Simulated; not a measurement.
Input for the program (plane-wave DFT, PAW):

```yaml
crystal:
  lattice:
    - [4.9266550388, 0.0, -0.022981956]
    - [0.0, 8.2192725137, 0.0]
    - [-2.4431449436, 0.0, 4.3920194371]
  atoms:
    - { symbol: Si, position: [0.5789860987, 0.9384552016, 0.327872347] }
    - { symbol: Si, position: [0.4210139013, 0.4384552016, 0.672127653] }
    - { symbol: Si, position: [0.2510351764, 0.0640461668, 0.6719789531] }
    - { symbol: Si, position: [0.7489648236, 0.5640461668, 0.3280210469] }
    - { symbol: O, position: [0.8856092438, 0.0478846717, 0.4316085834] }
    - { symbol: O, position: [0.1143907562, 0.5478846717, 0.5683914166] }
    - { symbol: O, position: [0.3117492373, 0.0012163383, -0.0001041615] }
    - { symbol: O, position: [0.5460891776, 0.4546480856, 0.43179998] }
    - { symbol: O, position: [0.3458465609, 0.2512505358, 0.6917271406] }
    - { symbol: O, position: [0.6882507627, 0.5012163383, 1.0001041615] }
    - { symbol: O, position: [0.4539108224, 0.9546480856, 0.56820002] }
    - { symbol: O, position: [0.6541534391, 0.7512505358, 0.3082728594] }
basis:
  ecutwfc: 420
kpoints:
  mp_grid: { grid: [6, 4, 6] }
hamiltonian:
  xc: pbe
scf:
  occupations: { method: gaussian, width: 0.02 }
output:
  forces: true
  stress: true
  eigenvalues: true
relax:
  adjacent_minimum: "off"
  f_tol: 0.01
  max_steps: 30
  cell: { stress_tol: 0.1, fix: [volume] }
```

Launched with
```bash
dft run input.yaml --threads 2 --pin off --max-ram 5120MiB --backend cpu --events-out ev --progress --plain --runs-dir out
```

Theory: DFT PBE, scalar-relativistic, plane waves, PAW.

From the run's log, abridged:

```
Pseudopotentials: kind: paw
Pseudopotential: Si, paw, valence charge 4, recommended cutoff 420 eV (normal)
Pseudopotential: O, paw, valence charge 6, recommended cutoff 420 eV (normal)
Functional definition: PBE
Crystal: 12 atoms, lattice volume = 177.387 Å³
Basis set: ecut = 420 eV, 3473 PW (Γ), exchange–correlation on 72×120×72 points (8 copies of the dense FFT grid, shifted against one another)
Bands: 44, of which v1, the nominal top of the filled ones, is band 32 counted from 1 (31 counted from 0)
Symmetry: 2 space group operations
Space group: P21 (ITA 4), of the structure as read, at distance tolerance 5.6e-5 Å
k-points: 60 of 144 (time reversal used)
Initial density: superposition of atomic densities (neutral atoms: chi_scale 0, normalization atom), corrected by the library's trained network
Initial wavefunctions: pseudopotential atomic-orbital guess
Functional: x = pbe(κ = 0.804, μ = 0.21951497), c = pbe(β = 0.06672455)
SCF iter   1: F=—  HF=-7096.245855 eV  |F-HF|=—  |Δ(HF+E_count)|=         —  Δρ=1.12e-3  dr2=1.72e-3  ethr=1.77e-3  ⟨swp⟩=8.1  Hψ=14044  notcnv=0  defer=34
SCF iter   2: F=—  HF=-7096.248140 eV  |F-HF|=—  |Δ(HF+E_count)|=   2.28e-3  Δρ=5.79e-4  dr2=2.66e-4  ethr=2.69e-6  ⟨swp⟩=2.6  Hψ=5376  notcnv=0  defer=325
SCF iter   3: F=—  HF=-7096.248793 eV  |F-HF|=—  |Δ(HF+E_count)|=   6.54e-4  Δρ=2.52e-4  dr2=7.70e-5  ethr=4.16e-7  ⟨swp⟩=2.0  Hψ=3872  notcnv=0  defer=325
SCF iter   4: F=—  HF=-7096.249036 eV  |F-HF|=—  |Δ(HF+E_count)|=   2.43e-4  Δρ=3.62e-5  dr2=2.02e-6  ethr=1.20e-7  ⟨swp⟩=2.0  Hψ=4201  notcnv=0  defer=325
SCF iter   5: F=—  HF=-7096.249039 eV  |F-HF|=—  |Δ(HF+E_count)|=   3.16e-6  Δρ=1.24e-5  dr2=2.48e-7  ethr=3.15e-9  ⟨swp⟩=2.8  Hψ=4134  notcnv=0  defer=325
SCF iter   6: F=—  HF=-7096.249039 eV  |F-HF|=—  |Δ(HF+E_count)|=   2.86e-7  Δρ=1.09e-5  dr2=1.47e-7  ethr=1.56e-10  ⟨swp⟩=12.7  Hψ=14242  notcnv=0
SCF iter   7: F=-7096.249039 eV  HF=-7096.249039 eV  |F-HF|=5.06e-9  |Δ(HF+E_count)|=   3.34e-8  Δρ=1.98e-6  dr2=4.39e-9  ethr=1.56e-10  ⟨swp⟩=4.4  Hψ=8262  notcnv=0
SCF 1 converged in 7 iterations: F = -7096.249039 eV  dr2 = 4.39e-9
relax step   1: F+E_penalty+E_count = -7096.24903944 eV  Δ(F+E_penalty+E_count) = +0.000e0 eV  max|allowed force component| = 3.621e-1 eV/Å  Δτ_max = 0.0000 Å  P = +5.893 GPa  Ω = 177.387 Å³  fix = [volume]  reactions: volume +5.893 GPa (7 SCF iters, dr2 threshold 1.00e-7 eV, accepted)
Basis set: ecut = 420 eV, 3461 PW (Γ), exchange–correlation on 72×120×72 points (8 copies of the dense FFT grid, shifted against one another)
Initial density: handed on by an earlier stage of this run
Initial wavefunctions: those handed on with the density
SCF iter   1: F=—  HF=-7096.284892 eV  |F-HF|=—  |Δ(HF+E_count)|=         —  Δρ=3.86e-3  dr2=1.59e-2  ethr=2.43e-5  ⟨swp⟩=3.2  Hψ=12534  notcnv=0
SCF iter   2: F=—  HF=-7096.281646 eV  |F-HF|=—  |Δ(HF+E_count)|=   3.25e-3  Δρ=1.98e-3  dr2=3.99e-3  ethr=2.43e-5  ⟨swp⟩=3.0  Hψ=4688  notcnv=0
SCF iter   3: F=—  HF=-7096.281134 eV  |F-HF|=—  |Δ(HF+E_count)|=   5.12e-4  Δρ=4.70e-4  dr2=2.46e-4  ethr=6.24e-6  ⟨swp⟩=2.0  Hψ=4504  notcnv=0
SCF iter   4: F=—  HF=-7096.281179 eV  |F-HF|=—  |Δ(HF+E_count)|=   4.43e-5  Δρ=1.14e-4  dr2=1.30e-5  ethr=3.84e-7  ⟨swp⟩=2.0  Hψ=4312  notcnv=0
SCF iter   5: F=-7096.281186 eV  HF=-7096.281185 eV  |F-HF|=4.23e-7  |Δ(HF+E_count)|=   6.69e-6  Δρ=2.85e-5  dr2=1.18e-6  ethr=1.87e-9  ⟨swp⟩=6.5  Hψ=14531  notcnv=0
SCF 2 converged in 5 iterations: F = -7096.281186 eV  dr2 = 1.18e-6
relax step   2: F+E_penalty+E_count = -7096.28118584 eV  Δ(F+E_penalty+E_count) = -3.215e-2 eV  max|allowed force component| = 2.937e-1 eV/Å  Δτ_max = 0.0299 Å  P = +4.805 GPa  Ω = 177.387 Å³  energy of the carried Pulay correction = +1.923e-16 eV  fix = [volume]  reactions: volume +4.805 GPa (5 SCF iters, dr2 threshold 1.20e-6 eV, accepted)
Basis set: ecut = 420 eV, 3477 PW (Γ), exchange–correlation on 72×120×72 points (8 copies of the dense FFT grid, shifted against one another)
SCF iter   1: F=—  HF=-7096.343359 eV  |F-HF|=—  |Δ(HF+E_count)|=         —  Δρ=1.19e-2  dr2=1.56e-1  ethr=2.42e-4  ⟨swp⟩=2.6  Hψ=13022  notcnv=0
SCF iter   2: F=—  HF=-7096.306979 eV  |F-HF|=—  |Δ(HF+E_count)|=   3.64e-2  Δρ=5.87e-3  dr2=3.73e-2  ethr=2.42e-4  ⟨swp⟩=3.2  Hψ=4747  notcnv=0
SCF iter   3: F=—  HF=-7096.301005 eV  |F-HF|=—  |Δ(HF+E_count)|=   5.97e-3  Δρ=1.54e-3  dr2=2.65e-3  ethr=5.83e-5  ⟨swp⟩=3.2  Hψ=5482  notcnv=0
SCF iter   4: F=—  HF=-7096.300578 eV  |F-HF|=—  |Δ(HF+E_count)|=   4.27e-4  Δρ=4.01e-4  dr2=1.84e-4  ethr=4.15e-6  ⟨swp⟩=2.0  Hψ=4950  notcnv=0
SCF iter   5: F=—  HF=-7096.300537 eV  |F-HF|=—  |Δ(HF+E_count)|=   4.06e-5  Δρ=1.32e-4  dr2=2.36e-5  ethr=2.88e-7  ⟨swp⟩=2.1  Hψ=4012  notcnv=0
SCF iter   6: F=—  HF=-7096.300541 eV  |F-HF|=—  |Δ(HF+E_count)|=   4.17e-6  Δρ=4.27e-5  dr2=3.09e-6  ethr=3.68e-8  ⟨swp⟩=2.0  Hψ=4241  notcnv=0
SCF iter   7: F=-7096.300544 eV  HF=-7096.300543 eV  |F-HF|=1.74e-7  |Δ(HF+E_count)|=   2.13e-6  Δρ=8.21e-6  dr2=1.51e-7  ethr=1.87e-9  ⟨swp⟩=7.4  Hψ=12509  notcnv=0
SCF 3 converged in 7 iterations: F = -7096.300544 eV  dr2 = 1.51e-7
relax step   3: F+E_penalty+E_count = -7096.30054355 eV  Δ(F+E_penalty+E_count) = -1.936e-2 eV  max|allowed force component| = 5.096e-1 eV/Å  Δτ_max = 0.0982 Å  P = +0.843 GPa  Ω = 177.387 Å³  energy of the carried Pulay correction = +3.846e-16 eV  fix = [volume]  reactions: volume +0.843 GPa (7 SCF iters, dr2 threshold 1.20e-6 eV, accepted)
Basis set: ecut = 420 eV, 3465 PW (Γ), exchange–correlation on 72×120×72 points (8 copies of the dense FFT grid, shifted against one another)
SCF iter   1: F=—  HF=-7096.332122 eV  |F-HF|=—  |Δ(HF+E_count)|=         —  Δρ=2.98e-3  dr2=1.01e-2  ethr=1.57e-5  ⟨swp⟩=3.4  Hψ=13419  notcnv=0
SCF iter   2: F=—  HF=-7096.329477 eV  |F-HF|=—  |Δ(HF+E_count)|=   2.65e-3  Δρ=1.33e-3  dr2=2.01e-3  ethr=1.57e-5  ⟨swp⟩=3.1  Hψ=4874  notcnv=0
SCF iter   3: F=—  HF=-7096.329176 eV  |F-HF|=—  |Δ(HF+E_count)|=   3.01e-4  Δρ=5.08e-4  dr2=2.97e-4  ethr=3.15e-6  ⟨swp⟩=2.0  Hψ=4408  notcnv=0
SCF iter   4: F=—  HF=-7096.329097 eV  |F-HF|=—  |Δ(HF+E_count)|=   7.91e-5  Δρ=1.19e-4  dr2=2.53e-5  ethr=4.63e-7  ⟨swp⟩=2.0  Hψ=4055  notcnv=0
SCF iter   5: F=-7096.329109 eV  HF=-7096.329108 eV  |F-HF|=3.50e-7  |Δ(HF+E_count)|=   1.13e-5  Δρ=2.37e-5  dr2=1.02e-6  ethr=1.87e-9  ⟨swp⟩=6.7  Hψ=14942  notcnv=0
SCF 4 converged in 5 iterations: F = -7096.329109 eV  dr2 = 1.02e-6
relax step   4: F+E_penalty+E_count = -7096.32910873 eV  Δ(F+E_penalty+E_count) = -2.857e-2 eV  max|allowed force component| = 1.971e-2 eV/Å  Δτ_max = 0.0205 Å  P = +1.194 GPa  Ω = 177.387 Å³  fix = [volume]  reactions: volume +1.194 GPa (5 SCF iters, dr2 threshold 1.20e-6 eV, accepted)
Basis set: ecut = 420 eV, 3469 PW (Γ), exchange–correlation on 72×120×72 points (8 copies of the dense FFT grid, shifted against one another)
SCF iter   1: F=—  HF=-7096.329515 eV  |F-HF|=—  |Δ(HF+E_count)|=         —  Δρ=8.67e-4  dr2=8.67e-4  ethr=1.23e-6  ⟨swp⟩=3.2  Hψ=12196  notcnv=0
SCF iter   2: F=—  HF=-7096.329315 eV  |F-HF|=—  |Δ(HF+E_count)|=   2.00e-4  Δρ=4.55e-4  dr2=2.26e-4  ethr=1.23e-6  ⟨swp⟩=2.0  Hψ=4027  notcnv=0
SCF iter   3: F=—  HF=-7096.329267 eV  |F-HF|=—  |Δ(HF+E_count)|=   4.79e-5  Δρ=7.44e-5  dr2=6.65e-6  ethr=3.52e-7  ⟨swp⟩=2.2  Hψ=3992  notcnv=0
SCF iter   4: F=—  HF=-7096.329210 eV  |F-HF|=—  |Δ(HF+E_count)|=   5.73e-5  Δρ=3.27e-5  dr2=1.31e-6  ethr=1.04e-8  ⟨swp⟩=2.0  Hψ=4397  notcnv=0
SCF iter   5: F=—  HF=-7096.329210 eV  |F-HF|=—  |Δ(HF+E_count)|=   4.76e-8  Δρ=8.94e-6  dr2=1.20e-7  ethr=2.04e-9  ⟨swp⟩=2.2  Hψ=4176  notcnv=0
SCF iter   6: F=—  HF=-7096.329210 eV  |F-HF|=—  |Δ(HF+E_count)|=   5.05e-8  Δρ=5.21e-6  dr2=3.71e-8  ethr=3.79e-11  ⟨swp⟩=7.8  Hψ=13158  notcnv=0
SCF iter   7: F=-7096.329210 eV  HF=-7096.329210 eV  |F-HF|=7.54e-10  |Δ(HF+E_count)|=   4.99e-9  Δρ=6.30e-7  dr2=6.54e-10  ethr=3.79e-11  ⟨swp⟩=4.3  Hψ=8680  notcnv=0
SCF 5 converged in 7 iterations: F = -7096.329210 eV  dr2 = 6.54e-10
relax step   5: F+E_penalty+E_count = -7096.32921008 eV  Δ(F+E_penalty+E_count) = -1.014e-4 eV  max|allowed force component| = 3.770e-3 eV/Å  Δτ_max = 0.0088 Å  P = +1.261 GPa  Ω = 177.387 Å³  energy of the carried Pulay correction = +1.923e-16 eV  fix = [volume]  reactions: volume +1.261 GPa (7 SCF iters, dr2 threshold 2.43e-8 eV, accepted)
Initial wavefunctions: pseudopotential atomic-orbital guess (no wavefunctions were taken with the density)
SCF iter   1: F=—  HF=-7096.329356 eV  |F-HF|=—  |Δ(HF+E_count)|=         —  Δρ=6.19e-5  dr2=5.35e-7  ethr=3.39e-7  ⟨swp⟩=3.8  Hψ=20710  notcnv=0
SCF iter   2: F=—  HF=-7096.329443 eV  |F-HF|=—  |Δ(HF+E_count)|=   8.71e-5  Δρ=3.16e-5  dr2=1.39e-7  ethr=8.37e-10  ⟨swp⟩=2.3  Hψ=4828  notcnv=0
SCF iter   3: F=—  HF=-7096.329492 eV  |F-HF|=—  |Δ(HF+E_count)|=   4.93e-5  Δρ=3.65e-6  dr2=1.48e-8  ethr=2.17e-10  ⟨swp⟩=2.0  Hψ=4560  notcnv=0
SCF iter   4: F=-7096.329492 eV  HF=-7096.329492 eV  |F-HF|=3.54e-10  |Δ(HF+E_count)|=   1.93e-8  Δρ=7.53e-7  dr2=4.16e-10  ethr=1.00e-12  ⟨swp⟩=5.1  Hψ=12389  notcnv=0
SCF 6 converged in 4 iterations: F = -7096.329492 eV  dr2 = 4.16e-10
SCF converged after 4 iterations
Free energy (F): -7096.329492 eV
Harris-Foulkes:  -7096.329492 eV  (|F-HF|=3.54e-10)
Internal energy: -7096.329492 eV  (E = F + TS)
E sigma→0 (E₀):  -7096.329492 eV
Fermi energy:    3.909748 eV
--- Per-component energies (eV) ---
  E_band       = -366.740855
  E_kinetic    = 1607.247817
  E_local      = -4582.997356  (includes V_loc(G=0)·N_el)
  E_nonlocal   = 479.887620
  E_hartree    = 1691.118332
  E_xc         = -816.076091
  E_vxc        = -947.071981  (∫ρ·V_xc dr)
  E_paw        = -3324.693390  (= ΣΔE_a)
  E_vpaw       = -306.064911  (= ΣTr[D̂ρ^β])
  E_aug_tail   = 0.020730  (compensation charges beyond the density's cutoff)
  E_ewald      = -2150.837155
  E_smearing   =  0.000000  (= −TS)
--- Forces (eV/Å), atoms counted from 1 ---
  atom   1  Si    -0.00287769     0.00339568    -0.00113404
  atom   2  Si     0.00287769     0.00339568     0.00113404
  atom   3  Si    -0.00322786    -0.00370009     0.00100915
  atom   4  Si     0.00322786    -0.00370009    -0.00100915
  atom   5  O      0.00145284     0.00008371     0.00106876
  atom   6  O     -0.00145284     0.00008371    -0.00106876
  atom   7  O      0.00067679    -0.00002062    -0.00004152
  atom   8  O     -0.00114256    -0.00009504     0.00080956
  atom   9  O      0.00010203     0.00033395     0.00004576
  atom  10  O     -0.00067679    -0.00002062     0.00004152
  atom  11  O      0.00114256    -0.00009504    -0.00080956
  atom  12  O     -0.00010203     0.00033395    -0.00004576
--- Stress (GPa, compression-positive) ---
        1.232492       0.000000      -0.000386
        0.000000       1.264698       0.000000
       -0.000386       0.000000       1.301042
  P = ⅓ Tr σ = 1.2661 GPa (12.661 kbar)
--- Band table (eV; the first three rows and the last of 60) ---
  k-point 0: bands = ["-18.1943", "-17.7640", "-16.8105", "-16.1738", "-16.1468", "-16.1424", "-16.1119", "-16.1104", "-8.2950", "-7.0507", "-5.3937", "-4.5652", "-4.4451", "-4.2901", "-4.2701", "-4.0160", "-1.8135", "-1.5733", "-1.3542", "-1.1750", "-1.0646", "-0.6940", "-0.6121", "-0.5737", "-0.5715", "-0.5351", "-0.2487", "0.3732", "0.4399", "0.6126", "0.9076", "1.0825", "6.7297", "8.9831", "9.8371", "10.1181", "10.1298", "10.7271", "11.2728", "11.7223", "11.8232", "12.2330", "12.5602", "12.5676"]
  k-point 1: bands = ["-18.1198", "-17.6828", "-16.8904", "-16.2404", "-16.1818", "-16.1559", "-16.1470", "-16.1287", "-8.1103", "-6.8513", "-5.5827", "-4.5074", "-4.3797", "-4.3500", "-4.2017", "-3.9686", "-1.8524", "-1.5680", "-1.3111", "-1.2762", "-1.0821", "-0.8700", "-0.8072", "-0.6128", "-0.4924", "-0.3884", "-0.2736", "0.2073", "0.3753", "0.5983", "0.8339", "1.0869", "7.1088", "9.2323", "9.8714", "10.1855", "10.2826", "10.5928", "11.4131", "11.5638", "11.8223", "11.9565", "12.3287", "12.7875"]
  k-point 2: bands = ["-17.9211", "-17.4623", "-17.1134", "-16.5516", "-16.2019", "-16.1682", "-16.1564", "-16.1512", "-7.6590", "-6.3583", "-6.0188", "-4.6861", "-4.3392", "-4.1752", "-4.0140", "-3.9194", "-1.9243", "-1.4853", "-1.4445", "-1.3665", "-1.2058", "-1.1290", "-1.0021", "-0.6847", "-0.5086", "-0.4142", "-0.0339", "-0.0084", "0.2211", "0.5423", "0.6595", "1.0893", "8.0327", "9.7753", "9.9714", "10.1670", "10.4182", "10.5327", "11.0043", "11.3205", "11.7036", "12.1711", "12.1867", "12.9352"]
  k-point 59: bands = ["-17.6218", "-17.6218", "-16.9418", "-16.9418", "-16.1861", "-16.1861", "-16.1433", "-16.1433", "-7.0592", "-7.0592", "-5.4633", "-5.4633", "-4.1113", "-4.1113", "-3.8949", "-3.8949", "-1.8784", "-1.8784", "-1.6096", "-1.6096", "-1.0810", "-1.0810", "-0.7810", "-0.7810", "-0.2995", "-0.2995", "0.1852", "0.1852", "0.5062", "0.5062", "0.6481", "0.6481", "9.3903", "9.3903", "9.9979", "9.9979", "10.8792", "10.8792", "11.2116", "11.2116", "11.3834", "11.3834", "12.2997", "12.2997"]
--- Relaxed structure (5 steps of the walk, 5 accepted, 1 SCFs on fresh bases) ---
  F+E_penalty+E_count = -7096.32949212 eV   max|allowed force component| = 3.700e-3 eV/Å   (the final SCF, on the basis selected at the relaxed cell)
  cell:  # Å, volume = 177.3868 Å³
    - [4.90671927, 0.0, -0.02280210]
    - [0.0, 8.20330271, 0.0]
    - [-2.43297584, 0.0, 4.41828982]
  atoms:
    - { symbol: Si, position: [0.56500186, 0.93832472, 0.32665743] }
    - { symbol: Si, position: [0.43499813, 0.43832472, 0.67334256] }
    - { symbol: Si, position: [0.23831148, 0.06417641, 0.67328003] }
    - { symbol: Si, position: [0.76168851, 0.56417641, 0.32671996] }
    - { symbol: O, position: [0.86876930, 0.05444419, 0.42880741] }
    - { symbol: O, position: [0.13123069, 0.55444419, 0.57119258] }
    - { symbol: O, position: [0.28925599, 0.00123576, -4.30141646e-5] }
    - { symbol: O, position: [0.56007506, 0.44806988, 0.42888810] }
    - { symbol: O, position: [0.34861321, 0.25125000, 0.69724288] }
    - { symbol: O, position: [0.71074400, 0.50123576, 1.00004301] }
    - { symbol: O, position: [0.43992493, 0.94806988, 0.57111189] }
    - { symbol: O, position: [0.65138678, 0.75125000, 0.30275711] }
```

The relaxation met its thresholds.

It took 91 s on 2 threads of Intel(R) Xeon(R) CPU @ 2.60GHz (Ice Lake), on a shared host, peak memory 0.68 GiB.